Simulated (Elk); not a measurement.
BAs:

```
As B
1.0
     0.00000    2.38850    2.38850
     2.38850    0.00000    2.38850
     2.38850    2.38850    0.00000
As B
1 1
Direct
  0.75000 0.75000 0.75000
  0.00000 0.00000 0.00000
```

Base run:

```yaml
Program: Elk 11.2.3 (patched build)
Functional: PBE
Potentials_or_basis: APW+lo converged
rgkmax: 10
k_mesh: 10 × 10 × 10
Occupations: fermi-dirac, width 0.05 eV
Spin: no spin polarisation
```

Its results: band gap on the k mesh 1.19 eV, indirect (least direct gap 3.28 eV).

The run is repeated on the same cell with these changes: functional from PBE to PBEsol; muffin-tin radii from B 1.56, As 2.08 bohr to As 2.08, B 1.56 bohr. What comes out?

Band gap on the k mesh 1.09 eV, indirect (least direct gap 3.25 eV).

A k mesh can miss the band edges.

Not every run made on this cell is shown here.

Of two timed runs behind this (inputs of 2 atoms), the shorter needed 2.8 min of wall time and the longer 3.5 min, on 4 threads of Arm Neoverse V1 or Intel Xeon at 2.5 GHz (Skylake/Cascade Lake). The hosts were shared with other jobs.
